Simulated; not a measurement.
**ZrS2: the effect of functional**

The system is ZrS2.

```
Zr S
1.0
     3.69138    0.00000    0.00000
    -1.84569    3.19683    0.00000
     0.00000    0.00000    6.04108
Zr S
1 2
Direct
  0.00000 0.00000 0.00000
  0.33333 0.66667 0.23791
  0.66667 0.33333 0.76209
```

The cell is a database's computed one.

Alike in all runs:

* Program: an electronic-structure code
* Task: band structure
* Potentials or basis: all-electron LAPW, scalar-relativistic
* Basis error allowed: 0.002 eV/atom
* k mesh: 8 × 8 × 5
* Occupations: fermi-dirac, width 0.05 eV
* Spin: no spin polarisation

```tsv
functional	cutoff	gap on the mesh (eV)	pressure (GPa)	largest force (eV/Å)
LDA	200 eV (chosen from the basis error)	?	?	?
PBEsol	201 eV (chosen from the basis error)	0.98	-2.5	0.15
r2SCAN	201 eV (chosen from the basis error)	1.36	0.0	0.02
```

Task: What does the run with functional LDA give?

Result: gap on the mesh 0.94 eV; pressure -4.5 GPa; largest force 0.30 eV/Å.

Caveats: this functional lacks dispersion, which binds the layers, so the pressure and a relaxed spacing across them are unreliable (some runs).

Runs at the PBE level aren't shown here.

Wall-clock times with 3 atoms in the input: LDA band structure, 13 s; PBEsol band structure, 13 s; r2SCAN band structure, 14 s. They ran on 2 threads of Arm Neoverse V2. Each time covers all that its run computed. The hosts were shared with other jobs. The program was a development build.
